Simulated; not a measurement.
# LuSe, relaxed

Aim: in LuSe, a crystal from a database, its volume scaled a little, relax cell and atoms, then read levels, charges and fields where it ends.

Program: an electronic-structure code. Level of theory: DFT, PBE, no spin polarisation, plane waves, PAW. These are calculated values, not measurements.

## 1. Geometry

The structure is cubic, space group Fm-3m (No. 225). Conventional cell: a = 5.658 Å, b = 5.658 Å, c = 5.658 Å, α = 90.00°, β = 90.00°, γ = 90.00°. Around Se (site symmetry m-3m) lie 6 Lu at 2.83 Å. Lu (site symmetry m-3m) has 6 Se at 2.83 Å as nearest neighbours.

As a file:

```
CELL_PARAMETERS angstrom
0.00000 2.82890 2.82890
2.82890 0.00000 2.82890
2.82890 2.82890 0.00000
ATOMIC_POSITIONS crystal
Se 0.50000 0.50000 0.50000
Lu 0.00000 0.00000 0.00000
```

The first density is read from a saved solution for the starting cell.

## 2. The walk to rest

input.yaml reads:

```yaml
crystal:
  lattice:
    - [0.0, 2.828899, 2.828899]
    - [2.828899, 0.0, 2.828899]
    - [2.828899, 2.828899, 0.0]
  atoms:
    - { symbol: Se, position: [0.5, 0.5, 0.5] }
    - { symbol: Lu, position: [0.0, 0.0, 0.0] }
  symmetry: { tolerance: 0.0003 }
kpoints:
  mp_grid: { grid: [10, 10, 10], shift: [0, 0, 0] }
magnetization:
  spin_polarized: false
scf:
  occupations: { method: fermi_dirac }
  lower_state_search: "off"
hamiltonian:
  pseudopotentials: { kind: paw }
  xc: pbe
basis:
  ecutwfc: 420
  fft_grid_basis: typed
relax:
  max_steps: 60
  cell: { p_target: 0.0 }
output:
  forces: true
  stress: true
  eigenvalues: true
  bader: true
  populations: true
  elf: true
  write_potential: true
  volumetric_format: npy
  dos:
    e_range: [-12, 8]
    de: 0.05
    projected: { site_lists: { Lu: [Lu], Se: [Se] } }
checkpoint:
  read: saved_state
```

Run with:

```console
> dft run input.yaml --threads 2 --pin off --max-ram 3584MiB --backend cpu --events-out ev --progress --plain --runs-dir out
```

The program printed, shortened:

```text
Warning: checkpoint.read: basis.xc_grid differs: saved 1, current 2 (points along each axis for each point of the dense box; where the key is left out runs that use forces, runs that use the stress, dielectric runs by a finite field, finite-displacement phonons, runs of [...]
Warning: RAYON_NUM_THREADS=2 ignored (pool sized by the plan → 2); use --threads N
Lu: projections on atomic orbitals take those of the free atom [Kr 4d10] 4f14 5s2 5p6 5d1 6s2, of charge +0.00 (hamiltonian.pseudopotentials.projection_atoms); the dataset's partial waves leave at most 5.1e-5 of an orbital's norm unspanned inside its sphere
[...]
Pseudopotentials: kind: paw
Pseudopotential: Se, paw, valence charge 16, recommended cutoff 420 eV (normal), Se.paw
Pseudopotential: Lu, paw, valence charge 25, recommended cutoff 420 eV (normal), Lu.paw
Functional definition: PBE
[...]
Crystal: 2 atoms, lattice volume = 45.277 Å³
Basis set: ecut = 420 eV, 893 PW (Γ), exchange–correlation on 54×54×54 points (8 copies of the dense FFT grid, shifted against one another)
Bands: 25, of which v1, the nominal top of the filled ones, is band 21 counted from 1 (20 counted from 0)
Symmetry: 48 space group operations
Space group: Fm-3m (ITA 225), of the structure as read, at distance tolerance 1.1e-3 Å
k-points: 47 of 1000
[...]
SCF iter   1: F=—  HF=-20204.562577 eV  |F-HF|=—  |Δ(HF+E_count)|=         —  Δρ=1.17e-3  dr2=4.42e-4  ethr=1.17e-6  ⟨swp⟩=3.5  Hψ=16051  notcnv=0
[...]
relax step   1: F+E_penalty+E_count = -20204.56256900 eV  Δ(F+E_penalty+E_count) = +0.000e0 eV  max|allowed force component| = 2.367e-30 eV/Å  Δτ_max = 0.0000 Å  P = -0.718 GPa  Ω = 45.277 Å³  (7 SCF iters, dr2 threshold 1.00e-7 eV, accepted)
[...]
relax step   2: F+E_penalty+E_count = -20204.56254333 eV  Δ(F+E_penalty+E_count) = +2.568e-5 eV  max|allowed force component| = 3.813e-30 eV/Å  Δτ_max = 0.0000 Å  P = +0.827 GPa  Ω = 44.432 Å³  energy of the carried Pulay correction = +1.892e-4 eV  (7 SCF iters, dr2 threshold 2.00e-7 eV, [...]
SCF iter   5: F=—  HF=-20204.563570 eV  |F-HF|=—  |Δ(HF+E_count)|=   1.51e-7  Δρ=3.80e-5  dr2=6.71e-7  ethr=8.05e-9  ⟨swp⟩=2.6  Hψ=2410  notcnv=0
```

## 3. The output, continued

The log, continued, shortened:

```text
SCF iter   6: F=—  HF=-20204.563570 eV  |F-HF|=—  |Δ(HF+E_count)|=   1.01e-7  Δρ=1.47e-5  dr2=1.43e-7  ethr=1.64e-9  ⟨swp⟩=2.5  Hψ=2449  notcnv=0
[...]
relax step   3: F+E_penalty+E_count = -20204.56357021 eV  Δ(F+E_penalty+E_count) = -1.001e-3 eV  max|allowed force component| = 1.709e-30 eV/Å  Δτ_max = 0.0000 Å  P = -0.013 GPa  Ω = 44.880 Å³  energy of the carried Pulay correction = +8.841e-5 eV  (10 SCF iters, accepted)
[...]
relax step   4: F+E_penalty+E_count = -20204.56348673 eV  Δ(F+E_penalty+E_count) = +8.348e-5 eV  max|allowed force component| = 5.391e-30 eV/Å  Δτ_max = 0.0000 Å  P = -0.014 GPa  Ω = 44.880 Å³  stress off target by 1.38e-2 GPa  SCF on the basis re-selected at this cell (its energy is not [...]
SCF converged after 6 iterations
Free energy (F): -20204.563487 eV
[...]
E sigma→0 (E₀):  -20204.546305 eV
Entropy (-TS):   -0.034363 eV (-17.181 meV/atom)
[...]
--- Relaxed structure (3 steps of the walk, 2 accepted, 1 SCFs on fresh bases) ---
  F+E_penalty+E_count = -20204.56348673 eV   max|allowed force component| = 5.391e-30 eV/Å   (the final SCF, on the basis selected at the relaxed cell)
  cell:  # Å, volume = 44.8805 Å³
    - [-1.4267041692107651e-33, 2.8206064303785525, 2.8206064303785525]
    - [2.8206064303785525, -1.7324264911845005e-33, 2.8206064303785525]
    - [2.8206064303785525, 2.8206064303785525, -9.171669659212063e-34]
  atoms:
    - { symbol: Se, position: [0.49999999999999994, 0.49999999999999994, 0.49999999999999994] }
    - { symbol: Lu, position: [-4.877725672297234e-48, 4.716478542634516e-48, 5.603337755779467e-48] }
--- Löwdin populations: 2 sites ---
  site symbol       q [e]
     0     Se     16.1429
     1     Lu     24.7896
  spilling = 0.001647 (of n_electrons = 41.000000)
--- Bader charges: 2 sites ---
  site symbol  charge [e]  shift [e]
     0     Se     -1.5673     0.0001
     1     Lu      1.5673     0.0001
  estimated error of the sums over rays = 3.1e-4 e
```

Run time: 27 s. Hardware: 2 threads of Arm Neoverse N1, shared host; peak memory 0.39 GiB.

Step by step:

| step | energy from step 1 (eV/cell) | largest force component (eV/Å) | pressure (GPa) | volume (Å³) |
| --- | --- | --- | --- | --- |
| 1 | 0.0000 | 0.0000 | -0.72 | 45.28 |
| 2x | 0.0000 | 0.0000 | 0.83 | 44.43 |
| 3 | -0.0010 | 0.0000 | -0.01 | 44.88 |
| 4 | -0.0009 | 0.0000 | -0.01 | 44.88 |

Step 1 is the start. Step 4 repeats the geometry before on a plane-wave basis chosen anew for that cell, so the energy can jump there without any move; the table keeps such jumps. 1 step was tried and not accepted (marked x).

| input's cell | before | after | change |
| --- | --- | --- | --- |
| a (Å) | 4.001 | 3.989 | -0.3 % |
| b (Å) | 4.001 | 3.989 | -0.3 % |
| c (Å) | 4.001 | 3.989 | -0.3 % |
| volume (Å³/atom) | 22.64 | 22.44 | -0.9 % |

## 4. Total and projected density of states

Counts of states in windows (eV from the Fermi level; tetrahedra), total and projected:

| from | to | total | Lu s | Lu d | Lu f | Se p |
| --- | --- | --- | --- | --- | --- | --- |
| -8.0 | -7.0 | 0.34 | 0.05 | 0.08 | 0.01 | 0.19 |
| -7.0 | -6.0 | 15.16 | 0.16 | 0.25 | 13.62 | 1.09 |
| -6.0 | -5.0 | 1.77 | 0.03 | 0.35 | 0.22 | 1.12 |
| -5.0 | -4.0 | 2.45 | 0.01 | 0.53 | 0.11 | 1.76 |
| -4.0 | -3.0 | 0.26 | 0.00 | 0.04 | 0.01 | 0.21 |
| -3.0 | -2.0 | 0.01 | 0.00 | 0.01 | 0.00 | 0.00 |
| -2.0 | -1.0 | 0.26 | 0.00 | 0.23 | 0.00 | 0.02 |
| -1.0 | 0.0 | 0.69 | 0.03 | 0.57 | 0.00 | 0.06 |
| 0.0 | 1.0 | 1.23 | 0.11 | 0.92 | 0.00 | 0.08 |
| 1.0 | 2.0 | 2.17 | 0.37 | 1.45 | 0.00 | 0.10 |
| 2.0 | 3.0 | 2.75 | 0.28 | 2.00 | 0.00 | 0.22 |
| 3.0 | 4.0 | 2.83 | 0.11 | 1.82 | 0.00 | 0.31 |
| 4.0 | 5.0 | 1.11 | 0.10 | 0.38 | 0.00 | 0.15 |

## 5. How the electrons are shared

Gathered by element (positive charge: electrons given up): Löwdin charges also hold the electrons that the projection spills.

```csv
element,atoms,Bader charge (e),Bader volume (Å³),Löwdin charge (e)
Se,1,-1.57,29.1,-0.14
Lu,1,+1.57,15.8,+0.21
```

## 6. Maps of the fields

Maps in the plane spanned by b and c at height 0.000 along a (axes of the input's cell), one cell: b runs left to right (12 points from zero), c bottom to top (12 points), 60° apart. These are the smooth PAW fields, not the true ones near the nuclei.

Valence density. Values in e/Å³, 12 rows by 12 columns:
```
24.40 24.40  7.64  1.18  0.22  0.11  0.10  0.10  0.11  0.22  1.18  7.63
 4.55  7.64  4.56  1.18  0.27  0.12  0.11  0.10  0.11  0.12  0.27  1.18
 0.57  1.18  1.18  0.58  0.22  0.12  0.11  0.12  0.12  0.11  0.12  0.22
 0.15  0.22  0.27  0.22  0.15  0.11  0.11  0.12  0.12  0.12  0.11  0.11
 0.10  0.11  0.12  0.12  0.11  0.10  0.10  0.10  0.12  0.12  0.10  0.10
 0.10  0.10  0.11  0.11  0.11  0.10  0.10  0.10  0.11  0.11  0.11  0.10
 0.10  0.10  0.10  0.12  0.12  0.10  0.10  0.10  0.11  0.12  0.12  0.11
 0.15  0.11  0.11  0.12  0.12  0.12  0.11  0.11  0.15  0.22  0.27  0.22
 0.57  0.22  0.12  0.11  0.12  0.12  0.11  0.12  0.22  0.58  1.18  1.18
 4.55  1.18  0.27  0.12  0.11  0.10  0.11  0.12  0.27  1.18  4.56  7.64
24.40  7.63  1.18  0.22  0.11  0.10  0.10  0.11  0.22  1.18  7.64 24.40
47.50 24.40  4.55  0.57  0.15  0.10  0.10  0.10  0.15  0.57  4.55 24.40
```

ELF. Ten even steps from '0' (0.07) to '9' (0.86):
```
999600110069
999600121006
366300133100
000000133310
000000123321
111111111111
012332100000
001333100000
300133100366
960012100699
996001100699
999300100399
```

Atoms within 0.2 Å of the plane, in fractions of b and c: Lu at (0.00, 0.00).

Scans along the contacts give these minima of the density:

| contact | length (Å) | minimum at (fraction) | density (e/Å³) | ELF |
| --- | --- | --- | --- | --- |
| Se1–Lu2 | 2.821 | 0.53 | 0.251 | 0.16 |

## 7. Results

```
                                                 quantity                                                                      value
                                                    moves                                                                          1
                                            energy gained                                                               0.5 meV/atom
                                             largest move                                                                     0.00 Å
                     space group (0.01 Å), before / after                                                              Fm-3m / Fm-3m
                                                     cell  a = 3.989 Å, b = 3.989 Å, c = 3.989 Å, α = 60.00°, β = 60.00°, γ = 60.00°
                                                   volume                                                     22.44 Å³/atom (-0.9 %)
                                      pressure at the end                                                                  -0.01 GPa
           formation energy (elements from separate runs)                                                              -1.52 eV/atom
                                                character                                                                      metal
density of states, mean within 0.25 eV of the Fermi level                                                          1 per eV per cell
                                            Bader charges                                                       Se -1.57, Lu +1.57 e
```

The volume shrank by 0.9 %, and the atoms end where they began within the cell. The run held to 48 symmetry operations, so a lower structure without them is not ruled out. The cell is metallic; within 0.25 eV of the Fermi level the density of states averages 1 per eV per cell, mostly Lu d (78 %). Against the elements' reference phases (Se trigonal (grey) selenium, Lu hcp; separate runs with the same functional) the formation energy is -1.52 eV per atom, so it is bound against them, though other compounds may compete. Lu loses most charge (+1.57 e on average) and Se gains most (-1.57 e).

Limits of this run: an odd count of electrons without spin polarisation forces a partly filled band.
